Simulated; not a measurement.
Write the native input for the program that does the following.

```yaml
Task: relaxation of cell and atoms
Functional: revPBE
Potentials_or_basis: built-in PAW
Cutoff: "420 eV (not typed: the program's choice for these potentials)"
k_mesh: 8 × 8 × 5
Occupations: fermi-dirac, width 0.05 eV
Spin: no spin polarisation
```

SnPt:

```xyz
4
Lattice="4.1014 0.0000 0.0000 -2.0507 3.5519 0.0000 0.0000 0.0000 5.4405" Properties=species:S:1:pos:R:3 pbc="T T T"
Pt    0.0000    0.0000    2.7203
Pt    0.0000    0.0000    0.0000
Sn    2.0507    1.1840    4.0804
Sn    0.0000    2.3679    1.3601
```

These files were run (other wordings do the same):

input.yaml

```yaml
crystal:
  lattice:
    - [4.1014, 0.0, 0.0]
    - [-2.0507, 3.5519165911, 0.0]
    - [0.0, 0.0, 5.4405]
  atoms:
    - { symbol: Pt, position: [0.0, 0.0, 0.5] }
    - { symbol: Pt, position: [0.0, 0.0, 0.0] }
    - { symbol: Sn, position: [0.6666666667, 0.3333333333, 0.75] }
    - { symbol: Sn, position: [0.3333333333, 0.6666666667, 0.25] }
hamiltonian:
  xc: revpbe
  pseudopotentials: { kind: paw }
kpoints:
  mp_grid: { grid: [8, 8, 5] }
scf:
  occupations: { method: fermi_dirac, width: 0.05 }
output:
  forces: true
  stress: true
  eigenvalues: true
relax:
  f_tol: 0.01
  max_steps: 40
  cell: { stress_tol: 0.05 }
```

Potentials or basis: built-in PAW.

Run with:

```sh
$ dft run input.yaml --threads 2 --pin off --max-ram 5632MiB --backend cpu --events-out ev --progress --plain --runs-dir out
```

Results of the run:

```
Relaxed volume                         : 21.20 Å³/atom
Relaxed cell                           : a = 4.206 Å, b = 4.206 Å, c = 5.536 Å, α = 90.00°, β = 90.00°, γ = 120.00°
Space group after relaxing (to 0.05 Å) : P6_3/mmc (No. 194)
Energy gained by relaxing              : 38.9 meV/atom
Ionic steps                            : 6
Pressure after relaxing                : 0.0 GPa
Band gap on the k mesh                 : none (metal or under the smearing width)
```

Caveat: the plane-wave basis is chosen anew once the cell has moved, so the energies of steps on either side of that aren't comparable; the PAW data sets come from PBE, with cores solved anew for the run's functional, which leaves a small shift of forces and pressure.

Run time: 15 s on 2 threads of Arm Neoverse V2, with other jobs on the host, peak memory 0.41 GiB.
